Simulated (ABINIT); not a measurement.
The system is TePd.

```xyz
4
Lattice="4.1521 0.0000 0.0000 -2.0760 3.5958 0.0000 0.0000 0.0000 5.6719" Properties=species:S:1:pos:R:3 pbc="T T T"
Te    2.0761    1.1986    4.2539
Te    0.0000    2.3972    1.4180
Pd    0.0000    0.0000    2.8359
Pd    0.0000    0.0000    0.0000
```

Program: ABINIT 10.8.3 (patched build). Alike in all runs: task band structure; potentials or basis JTH PAW PBE v2.0; no spin polarisation; cell as given; k mesh 7 × 7 × 5; cutoff (eV) 707; smearing fermi-dirac 0.05 eV.

Problem. Order these runs on this cell by their pressure, lowest first.
A. level LDA
B. level BLYP
C. level PBEsol

Solution. A (-2.3 GPa), C (0.2 GPa), B (13.0 GPa).

Caveats: the PAW data sets were made with another functional, which shifts forces and pressure a little.

Cost: 3 timed runs behind this (inputs of 4 atoms) took 7.5 to 8.5 min of wall time each, on one thread of Arm Neoverse V1. The hosts were shared with other jobs.
